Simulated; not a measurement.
# BaSn: do energies and stresses tell the same story?

Method: DFT PBEsol, scalar-relativistic, plane waves, PAW.

Cutoff 420 eV; k points 10×10×10 on the computed 4-atom cell (Γ-centred); Gaussian smearing, width 0.10 eV; no spin polarisation.

Relaxed cell: Cmcm, a = 5.267 Å, b = 12.492 Å, c = 4.632 Å, α = 90.00°, β = 90.00°, γ = 90.00°, 4 atoms in the primitive cell. Whether it is the stable form of this composition wasn't checked.

Energies at zero smearing and pressures from the stress tensor, at volumes with shape and atoms relaxed:
| V (Å³/atom) | E − E(first) (meV/atom) | P (GPa) |
| --- | --- | --- |
| 33.524 | 0.00 | 5.27 |
| 34.667 | -31.60 | 3.63 |
| 35.810 | -52.34 | 2.22 |
| 36.953 | -63.76 | 1.02 |
| 38.096 | -67.26 | 0.00 |
| 39.239 | -64.08 | -0.86 |
| 40.382 | -55.25 | -1.59 |
| 41.906 | -36.27 | -2.36 |

Task: Check P = −dE/dV between neighbouring volumes, and get the bulk modulus from the pressures alone.

Result: With 1 eV/Å³ = 160.2 GPa:
```csv
middle V (Å³/atom),−ΔE/ΔV (GPa),mean P (GPa)
34.096,4.430,4.454
35.239,2.908,2.927
36.382,1.601,1.620
37.525,0.491,0.509
38.667,-0.447,-0.431
39.810,-1.238,-1.225
41.144,-1.996,-1.976
```

The two differ by 0.02 GPa at most. The mean of two end pressures misses the average over a step by about ΔV² P″/12, up to 0.02 GPa here; with that taken off 0.00 GPa remains. Around V = 38.096 Å³/atom, the two neighbours give B = −V ΔP/ΔV = 38.096 × 1.88 / 2.286 = 31.3 GPa, against B0 = 31.1 GPa from the Birch–Murnaghan fit of the energies.

Wall-clock times with 4 atoms in the input, where recorded: PBEsol fixed-volume relaxation (7 runs), 52 to 60 s each on one thread of AMD EPYC 9R45 (Zen 5); PBEsol single point, 66 s on one thread of AMD EPYC 9R45 (Zen 5); PBEsol cell relaxation, 3.2 min on one thread of Arm Neoverse V1. Each time covers all that its run computed. The hosts were shared, and the program was a development build.
